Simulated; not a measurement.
# Density of states of Sr2N

```xyz
3
Lattice="1.9204 1.1088 6.9985 -1.9204 1.1088 6.9985 0.0000 -2.2175 6.9985" Properties=species:S:1:pos:R:3 pbc="T T T"
Sr    0.0000    0.0000    5.6332
Sr    0.0000    0.0000   15.3623
N     0.0000    0.0000    0.0000
```

Structure from Materials Project entry mp-1245 (possibly hypothetical), not relaxed further.

Method: DFT, r2SCAN, all-electron LAPW, scalar-relativistic.

Numerical set-up: a Γ-centred 11×11×11 k mesh, Fermi–Dirac smearing of 0.03 eV, basis error target 1 meV/atom, no spin polarisation.

States per eV and cell, averaged over 0.6 eV, from -13.0 to 3.6 eV, with energies (bin centres) from the Fermi level; empty bins are left out. 

| E (eV) | total |
| --- | --- |
| -12.8 | 2.03 |
| -12.2 | 1.31 |
| -3.2 | 0.15 |
| -2.6 | 2.45 |
| -2.0 | 3.31 |
| -1.4 | 4.26 |
| -0.8 | 0.81 |
| -0.2 | 0.89 |
| 0.4 | 1.13 |
| 1.0 | 0.62 |
| 1.6 | 3.19 |
| 2.2 | 2.32 |
| 2.8 | 1.90 |
| 3.4 | 1.87 |

Timing: the run behind this (3 atoms in its input) took 2.3 min (wall time) on one thread (processor not recorded). The program was a development build.
